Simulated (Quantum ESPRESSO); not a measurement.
Runs of Quantum ESPRESSO 7.5 on AlP. The structure is cubic, space group F-43m (No. 216). The conventional cell has a = 5.451 Å, b = 5.451 Å, c = 5.451 Å, α = 90.00°, β = 90.00°, γ = 90.00°. P (site symmetry -43m) is surrounded by 4 Al at 2.36 Å. Around Al (site symmetry -43m) lie 4 P at 2.36 Å. 

```tsv
level	potentials or basis	form of the LDA correlation	pressure (GPa)
AM05	GBRV 1.5 PBE	-	(b)
LDA	GBRV 1.5 LDA	PZ81	-0.9
WC	GBRV 1.5 PBE	-	1.0
PBEsol	GBRV 1.5 PBEsol	-	(a)
BLYP	GBRV 1.5 PBE	-	5.4
PBE	GBRV 1.5 PBE	-	2.6
```

Alike in all rows: task dielectric tensor; no spin polarisation; cell as given; k mesh 8 × 8 × 8, shifted; cutoff (eV) 612; smearing fermi-dirac 0.05 eV.

Problem. Estimate the missing entries.

Solution. (a) 0.8; (b) 1.2.

Caveats: the potentials were made for another functional, which shifts forces and pressure (some runs); the cell is more than 3 GPa from zero pressure, which shifts response properties (some runs).

Run times: 6 timed runs behind this (inputs of 2 atoms) took 49 to 70 s of wall time each (median 68 s), on one thread of Intel Xeon 6975P-C (Granite Rapids). The hosts were shared with other jobs, which can slow a run.
